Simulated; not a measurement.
**Could Ti$_{3}$AlC$_{2}$ exist in this structure?**

Plane-wave DFT with scalar-relativistic PAW potentials. The crystal relaxes under PBE to P6_3/mmc with a = 3.079 Å, c = 18.661 Å, 12.76 Å³/atom. No spin polarisation.

```cif
data_structure
_symmetry_space_group_name_H-M 'P 1'
_symmetry_Int_Tables_number 1
_cell_length_a 3.0786
_cell_length_b 3.0786
_cell_length_c 18.6609
_cell_angle_alpha 90.000
_cell_angle_beta 90.000
_cell_angle_gamma 120.000
_cell_volume 153.17
loop_
_atom_site_label
_atom_site_type_symbol
_atom_site_fract_x
_atom_site_fract_y
_atom_site_fract_z
_atom_site_occupancy
Ti1 Ti 0.00000 0.00000 0.00000 1
Ti2 Ti 0.00000 0.00000 0.50000 1
Ti3 Ti 0.33333 0.66667 0.12685 1
Ti4 Ti 0.66667 0.33333 0.62685 1
Ti5 Ti 0.33333 0.66667 0.37315 1
Ti6 Ti 0.66667 0.33333 0.87315 1
Al1 Al 0.00000 0.00000 0.25000 1
Al2 Al 0.00000 0.00000 0.75000 1
C1 C 0.33333 0.66667 0.56931 1
C2 C 0.66667 0.33333 0.06931 1
C3 C 0.33333 0.66667 0.93069 1
C4 C 0.66667 0.33333 0.43069 1
```

**Question.** Test it against the elements, against displacements at the zone centre and against strain.

**Answer.**
- Energy over the elements: -0.779 eV/atom (PBE, standard states in the same functional, gases uncorrected)
- Optical modes at Γ: all 33 real, 75 to 671 cm⁻¹ (PBEsol, no gap at this level, so no LO-TO term)
- Least eigenvalue of the elastic tensor: 128 GPa (PBEsol, smearing 0.15 eV on a cell relaxed with it; where the run has no gap this value hangs on mesh and smearing)

It passes all three tests. So it is a local minimum against everything tried and bound against the elements. Modes at other wave vectors, other structures and decomposition into other compounds weren't tested here. The modes and the tensor belong to cells relaxed at their own level (12.43 Å³/atom for the tensor), not to the cell shown.

Cost: 3 runs of about 49 core-minutes in all, on Intel Xeon Processor @ 2.50GHz (Skylake/Cascade Lake), Arm Neoverse V1 (shared hosts).